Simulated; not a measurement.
Crystal: SnS.

```xyz
4
Lattice="2.0740 -5.7400 0.0000 2.0740 5.7400 0.0000 0.0000 0.0000 4.1770" Properties=species:S:1:pos:R:3 pbc="T T T"
Sn    2.0740    4.3624    3.1327
Sn    2.0740   -4.3624    1.0442
S     2.0740    1.7335    3.1327
S     2.0740   -1.7335    1.0442
```

Measurements of this composition are mostly on another form, of space group No. 62.

- Program: an electronic-structure code
- Task: relaxation of cell and atoms
- Functional: revPBE
- Potentials or basis: built-in PAW
- Cutoff: 420 eV (not typed: the program's choice for these potentials)
- k mesh: 7 × 7 × 7
- Occupations: fermi-dirac, width 0.05 eV
- Spin: no spin polarisation

At the start: volume 24.86 Å³/atom.

Task: Where does the relaxation end?

Result: It ends after 8 steps and the volume is 26.94 Å³/atom (+8.4 %); space group Cmcm (No. 63, to 0.05 Å).

The path:
```tsv
step	energy change (eV)	largest force (eV/Å)	volume (Å³)
1	0.0000	0.4057	99.45
2	-0.0391	0.2596	102.87
3	-0.0669	0.0409	105.45
4	-0.0700	0.0138	106.04
5	-0.0707	0.0261	106.50
6	-0.0711	0.0089	107.32
7	-0.0711	0.0019	107.78
8	-0.0730	0.0033	107.78
```

Final structure:
```yaml
crystal:
  lattice:
    - [2.08146, -6.22514, 0.00000]
    - [2.08146, 6.22514, 0.00000]
    - [0.00000, 0.00000, 4.15895]
  atoms:
    - { symbol: Sn, position: [0.13495, 0.86505, 0.75000] }
    - { symbol: Sn, position: [0.86505, 0.13495, 0.25000] }
    - { symbol: S, position: [0.34355, 0.65645, 0.75000] }
    - { symbol: S, position: [0.65645, 0.34355, 0.25000] }
```

Caveat: the plane-wave basis is chosen anew once the cell has moved, so the energies of steps on either side of that aren't comparable; the PAW data sets come from PBE, with cores solved anew for the run's functional, which leaves a small shift of forces and pressure.

Time and hardware: the revPBE cell relaxation behind this (4 atoms in its input) took 44 s of wall time on 2 threads of Intel Xeon at 2.7 GHz, with a peak memory of 0.52 GiB. Launch command: `dft run input.yaml --threads 2 --pin off --max-ram 5632MiB --backend cpu --events-out ev --progress --plain --runs-dir out`. The host was shared, so the time is rough. The program was a development build.
